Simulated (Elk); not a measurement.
**Momentum density of Pb (P6_3/mmc)**

```xyz
2
Lattice="3.4800 0.0000 0.0000 -1.7400 3.0138 0.0000 0.0000 0.0000 5.5900" Properties=species:S:1:pos:R:3 pbc="T T T"
Pb    0.0000    2.0092    1.3975
Pb    1.7400    1.0046    4.1925
```

Computed, not measured; unless marked otherwise by PBEsol, all-electron APW+lo in Elk 11.2.3 with local patches, scalar-relativistic. k mesh 10×10×6, Fermi-Dirac smearing of 0.027 eV, RKmax 7.5. Cell and positions are as listed in the database, not relaxed. This phase needn't be the one found at ambient conditions.

The momentum density of the 28 electrons in bands (cores left out) is summed up to 8 bohr⁻¹ and integrated over planes: J(p) = ∬ ρ(p) d²p⊥, in electrons a cell per bohr⁻¹, impulse approximation, no correlation correction.

(1) What are the directional profiles (Cartesian directions)?

(2) How many electrons have |p| along the first direction under 4 bohr⁻¹?

Results:

(1) 

```
p (bohr⁻¹)    J[x]    J[y]    J[z]
      0.00  10.802  10.676  10.779
      0.25  10.137  10.231  10.101
      0.50   8.509   8.543   8.716
      0.75   5.889   5.951   5.983
      1.00   4.480   4.512   4.492
      1.25   4.091   4.057   4.067
      1.50   3.556   3.508   3.494
      1.75   2.860   2.916   2.920
      2.00   2.263   2.292   2.291
      2.25   1.769   1.753   1.746
      2.50   1.320   1.264   1.275
      2.75   0.877   0.907   0.899
      3.00   0.615   0.625   0.631
      3.25   0.426   0.423   0.418
      3.50   0.282   0.277   0.277
      3.75   0.176   0.180   0.179
      4.00   0.119   0.120   0.119
```

(2) Twice the area under J[x] is 26.35 (the cutoff trims the planes, and the coarse grid in p adds an error of a per cent or so) of 28; the rest lies at higher momentum, in the tails that orthogonality to the cores and any tightly bound shells give, or beyond the cutoff.

Limits of these numbers: no spin-orbit coupling on heavy atoms; this read-out of Elk was held against a second program or published values on a few crystals only; momentum cutoff trims the tails of tight shells; anisotropy of a metal carries mesh noise.

Timing: the Elk run behind this (2 atoms in its input, one SCF iteration) took 2 min of wall time on one thread of AMD EPYC 9R14 (Zen 4). Launch command: `OMP_NUM_THREADS=1 elk`. The host was shared with other jobs, which can slow a run.
